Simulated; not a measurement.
La₂NiO₄

**What was measured.** A cell as deposited of tetragonal La2NiO4 (space group I4/mmm), temperature not stated, from the Crystallography Open Database (2003), has a, c = 3.884, 12.753 Å and 13.74 Å³/atom.

Method: PBE+U (U_eff = 6.2 eV on Ni 3d), scalar-relativistic; collinear spin; PAW, 420 eV, Γ-centred 10×10×10 mesh, 0.05 eV Gaussian smearing. The datasets are the program's generated set soft_2.

```cif
data_structure
_symmetry_space_group_name_H-M 'P 1'
_symmetry_Int_Tables_number 1
_cell_length_a 6.8559
_cell_length_b 6.8559
_cell_length_c 6.8559
_cell_angle_alpha 146.584
_cell_angle_beta 146.584
_cell_angle_gamma 47.980
_cell_volume 97.34
loop_
_atom_site_label
_atom_site_type_symbol
_atom_site_fract_x
_atom_site_fract_y
_atom_site_fract_z
_atom_site_occupancy
La1 La 0.36341 0.36341 0.00000 1
La2 La 0.63659 0.63659 0.00000 1
Ni1 Ni 0.00000 0.00000 0.00000 1
O1 O 0.50000 0.00000 0.50000 1
O2 O 0.00000 0.50000 0.50000 1
O3 O 0.17971 0.17971 0.00000 1
O4 O 0.82029 0.82029 0.00000 1
```

The chain of runs began from a cell as deposited in COD, expanded in volume.

Magnetic state: ferromagnetic, site spin moments Ni 1.68; O 0.07 μB.

The cell above was scaled in volume, and shape and atoms were relaxed at each volume within its symmetry. Energies are counted from the cell above.

Cell and atoms are those of this level's equilibrium.

| V (Å³/atom) | ΔE (meV/atom) | P (GPa) | gap on the mesh (eV) | largest moment (μB) |
| --- | --- | --- | --- | --- |
| 13.35 | 10.5 | 6.3 | 0.25 | 1.66 |
| 13.63 | 2.5 | 3.0 | 0.40 | 1.67 |
| 13.91 | 0.0 | 0.0 | 0.54 | 1.68 |
| 14.18 | 2.3 | -2.6 | 0.67 | 1.68 |
| 14.46 | 9.0 | -5.0 | 0.80 | 1.69 |

Problem. What do the points give for the equilibrium volume, the bulk modulus and its pressure derivative (third-order Birch–Murnaghan)?

Solution. V0 = 13.91 Å³/atom, B0 = 139 GPa, B0′ = 4.8.

B0·V0 = 139.4 GPa × 13.91 Å³ = 12.10 eV/atom sets the scale: near the minimum ΔE ≈ ½ B0 V0 x², with x = V/V0 − 1, and a pressure of 1.4 GPa squeezes the volume by about 1 %. At the ends of the curve: x = −4.0 % predicts 9.7 meV/atom and the run gives 10.5; x = +4.0 % predicts 9.7 meV/atom and the run gives 9.0. The curve is steeper than the parabola on the compressed side and flatter on the expanded side: the bulk modulus rises with pressure.

**Comparison.** The computed cell (3.942, 12.527 Å, 13.91 Å³/atom) differs from the database's by +1.2 % in volume, about +0.4 % in length. The axes miss by +1.5 %, −1.8 %, so errors cancel in the volume. PBE tends to overestimate volumes, and a Hubbard U, which takes the open shell out of the bonding, usually adds to that.

Open d and f shells can converge to several self-consistent states; this is the one that the run reached. No spin–orbit coupling, a notable omission for heavy elements. Site moments are of spin, integrated over atomic spheres. Only parallel moments were tried, so the real magnetic order may be another.

Run times: 5 of the runs behind this (inputs of 7 atoms) took 2.7 to 6.2 min of wall time each (median 4.4 min), on 4 threads of AMD EPYC (Zen 3). Launch command: `dft run input.yaml --threads 4 --pin off --max-ram 8192MiB --backend cpu --events-out ev --progress --plain --runs-dir out`. The hosts were shared with other jobs. The program was a development build.
